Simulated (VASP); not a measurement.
Here is a VASP 6.6.1 calculation.

The input run.py:

```python
from ase.calculators.vasp import Vasp
from ase.dft.bandgap import bandgap
from ase.io import read

atoms = read('TiPd.cif', primitive_cell=True, subtrans_included=False)
atoms.set_initial_magnetic_moments([0.0, 1.0])
calc = Vasp(
    directory='calc',
    xc='pbe',
    pp='PBE',
    setups='materialsproject',
    prec='Accurate',
    encut=520,
    ediff=1e-07,
    ismear=1,
    sigma=0.1,
    lreal=False,
    lasph=True,
    nelm=100,
    algo='Normal',
    isif=2,
    lwave=False,
    lcharg=False,
    ispin=2,
    lorbit=11,
    lmaxmix=4,
    ldautype=2,
    ldauprint=1,
    ldau_luj={'Pd': {'L': 2, 'U': 3, 'J': 1.0}, 'Ti': {'L': 2, 'U': 7, 'J': 1.0}},
    kpts=[8, 8, 8],
    gamma=True,
    nbands=21,
)
atoms.calc = calc

print('energy (eV):', atoms.get_potential_energy())
print('free energy (eV):', atoms.get_potential_energy(force_consistent=True))
print('forces (eV/A):')
print(atoms.get_forces())
print('stress (eV/A^3, Voigt):', atoms.get_stress())
print('Fermi level (eV):', calc.get_fermi_level())
print('moment (muB):', atoms.get_magnetic_moment())
print('site moments (muB):', atoms.get_magnetic_moments())
gap, top, bottom = bandgap(calc)
print('band gap (eV):', gap, 'from (spin, k, band)', top, 'to', bottom)
```

The input TiPd.cif:

```cif
data_TiPd
_cell_length_a 3.18000000
_cell_length_b 3.18000000
_cell_length_c 3.18000000
_cell_angle_alpha 90.00000000
_cell_angle_beta 90.00000000
_cell_angle_gamma 90.00000000
_space_group_name_H-M_alt 'Pm-3m'
_space_group_name_Hall '-P 4 2 3'
_space_group_IT_number 221
loop_
_space_group_symop_operation_xyz
'x,y,z'
'-x,-y,-z'
'-y,x,z'
'y,-x,-z'
'-x,-y,z'
'x,y,-z'
'y,-x,z'
'-y,x,-z'
'x,-y,-z'
'-x,y,z'
'-y,-x,-z'
'y,x,z'
'-x,y,-z'
'x,-y,z'
'y,x,-z'
'-y,-x,z'
'z,x,y'
'-z,-x,-y'
'z,-y,x'
'-z,y,-x'
'z,-x,-y'
'-z,x,y'
'z,y,-x'
'-z,-y,x'
'-z,x,-y'
'z,-x,y'
'-z,-y,-x'
'z,y,x'
'-z,-x,y'
'z,x,-y'
'-z,y,x'
'z,-y,-x'
'y,z,x'
'-y,-z,-x'
'x,z,-y'
'-x,-z,y'
'-y,z,-x'
'y,-z,x'
'-x,z,y'
'x,-z,-y'
'-y,-z,x'
'y,z,-x'
'-x,-z,-y'
'x,z,y'
'y,-z,-x'
'-y,z,x'
'x,-z,y'
'-x,z,-y'
loop_
_atom_site_label
_atom_site_type_symbol
_atom_site_symmetry_multiplicity
_atom_site_Wyckoff_symbol
_atom_site_fract_x
_atom_site_fract_y
_atom_site_fract_z
_atom_site_occupancy
Pd1 Pd 1 a 0.0000000000 0.0000000000 0.0000000000 1
Ti1 Ti 1 b 0.5000000000 0.5000000000 0.5000000000 1
```

Potentials or basis: VASP PAW PBE potentials, release 64 (Pd, Ti_pv).

Launch:

```bash
$ python run.py
```

Question: Estimate the band gap on the k mesh.

Answer: None (metal or under the smearing width).

Question: What does it give for the pressure?

Answer: 7.2 GPa.

Question: What does it give for the net moment?

Answer: 0.00 μB per cell.

Eigenvalues of the final occupation matrices:
```
    site  spin  trace               eigenvalues
site 1 d     1   4.36  0.86 0.86 0.86 0.89 0.89
site 1 d     2   4.36  0.86 0.86 0.86 0.89 0.89
site 2 d     1   0.82  0.06 0.06 0.23 0.23 0.23
site 2 d     2   0.82  0.06 0.06 0.23 0.23 0.23
```

Caveat: the U is typed as a test and isn't derived for this compound. The state reached can hang on the start; a lower one may exist.

The PBE+U single point behind this (2 atoms in its input) took 92 s of wall time on one MPI rank of AMD EPYC 7R43 (Zen 3). The host was shared with other jobs.
